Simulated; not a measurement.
Density of states of SiBi2O5 (Cmc2_1, a = 15.450 Å, b = 5.569 Å, c = 5.422 Å, α = 90.00°, β = 90.00°, γ = 90.00°), in states per eV and primitive cell, averaged over bins of 0.3 eV. The calculation used an electronic-structure code, DFT PBE, scalar-relativistic, plane waves, PAW.

Settings: cutoff 420 eV, Γ-centred mesh 6×6×4 on the computed 16-atom cell, Gaussian smearing of 0.02 eV; no spin polarisation.

The cell is relaxed at this level. The states (both spins) are summed by tetrahedra on a 9×9×6 mesh at the self-consistent density. Energies are bin centres; the table starts no lower than −8 eV and ends at 6 eV, or lower where the solved bands end.

The gap is 2.75 eV at this level, with the zero inside it.

| E − E_F (eV) | total | O 2p | Bi 6p | O 2s | Si 3p |
| --- | --- | --- | --- | --- | --- |
| -7.90 | 2.26 | 1.65 | 0.02 | 0.04 | 0.41 |
| -7.60 | 0.90 | 0.67 | 0.01 | 0.01 | 0.18 |
| -7.30 | 0.00 | 0.00 | 0.00 | 0.00 | 0.00 |
| -7.00 | 0.00 | 0.00 | 0.00 | 0.00 | 0.00 |
| -6.70 | 0.88 | 0.61 | 0.16 | 0.03 | 0.05 |
| -6.40 | 7.73 | 5.28 | 1.48 | 0.19 | 0.55 |
| -6.10 | 9.60 | 6.67 | 1.44 | 0.37 | 0.76 |
| -5.80 | 7.38 | 5.25 | 1.19 | 0.25 | 0.47 |
| -5.50 | 8.62 | 6.25 | 1.55 | 0.26 | 0.34 |
| -5.20 | 8.94 | 6.61 | 1.50 | 0.29 | 0.35 |
| -4.90 | 8.94 | 6.85 | 1.43 | 0.21 | 0.25 |
| -4.60 | 8.48 | 6.61 | 1.21 | 0.21 | 0.26 |
| -4.30 | 10.78 | 8.73 | 1.27 | 0.23 | 0.27 |
| -4.00 | 10.57 | 8.70 | 1.14 | 0.18 | 0.20 |
| -3.70 | 13.39 | 11.40 | 1.08 | 0.20 | 0.27 |
| -3.40 | 14.85 | 12.91 | 1.06 | 0.18 | 0.21 |
| -3.10 | 12.76 | 11.43 | 0.63 | 0.13 | 0.17 |
| -2.80 | 13.18 | 11.93 | 0.51 | 0.11 | 0.13 |
| -2.50 | 11.79 | 10.78 | 0.36 | 0.06 | 0.09 |
| -2.20 | 15.96 | 14.42 | 0.49 | 0.06 | 0.11 |
| -1.90 | 13.80 | 11.66 | 0.68 | 0.05 | 0.11 |
| -1.60 | 8.86 | 7.20 | 0.46 | 0.03 | 0.03 |
| -1.30 | 0.14 | 0.12 | 0.01 | 0.00 | 0.00 |
| -1.00 | 0.00 | 0.00 | 0.00 | 0.00 | 0.00 |
| -0.70 | 0.00 | 0.00 | 0.00 | 0.00 | 0.00 |
| -0.40 | 0.00 | 0.00 | 0.00 | 0.00 | 0.00 |
| -0.10 | 0.00 | 0.00 | 0.00 | 0.00 | 0.00 |
| 0.20 | 0.00 | 0.00 | 0.00 | 0.00 | 0.00 |
| 0.50 | 0.00 | 0.00 | 0.00 | 0.00 | 0.00 |
| 0.80 | 0.00 | 0.00 | 0.00 | 0.00 | 0.00 |
| 1.10 | 0.00 | 0.00 | 0.00 | 0.00 | 0.00 |
| 1.40 | 0.07 | 0.00 | 0.05 | 0.01 | 0.00 |
| 1.70 | 0.58 | 0.07 | 0.39 | 0.07 | 0.00 |
| 2.00 | 0.73 | 0.10 | 0.48 | 0.08 | 0.01 |
| 2.30 | 1.61 | 0.20 | 1.05 | 0.19 | 0.03 |
| 2.60 | 7.10 | 0.94 | 4.69 | 0.83 | 0.14 |
| 2.90 | 7.73 | 1.21 | 4.93 | 0.89 | 0.14 |
| 3.20 | 5.60 | 1.05 | 3.54 | 0.54 | 0.13 |
| 3.50 | 5.47 | 1.11 | 3.48 | 0.40 | 0.14 |
| 3.80 | 5.16 | 1.08 | 3.43 | 0.22 | 0.11 |
| 4.10 | 9.12 | 1.91 | 6.09 | 0.28 | 0.25 |
| 4.40 | 9.49 | 2.06 | 6.30 | 0.20 | 0.24 |
| 4.70 | 11.32 | 2.54 | 7.45 | 0.20 | 0.31 |
| 5.00 | 10.22 | 2.38 | 6.77 | 0.18 | 0.22 |
| 5.30 | 3.92 | 0.88 | 2.59 | 0.07 | 0.09 |
| 5.60 | 1.57 | 0.33 | 1.02 | 0.03 | 0.05 |

The columns after the total are the main Löwdin projections on the occupied valence shells of the potentials; 3 others are left out. The rest of the total lies in those, in shells that are empty in the free atom, which aren't projected, and between the atoms.

Spin-orbit coupling is left out, which matters for the bands of heavy elements.

Whether SiBi2O5 exists in this form wasn't checked.

Cost: 1 run of about 15 core-minutes, on Arm Neoverse V1 (shared hosts).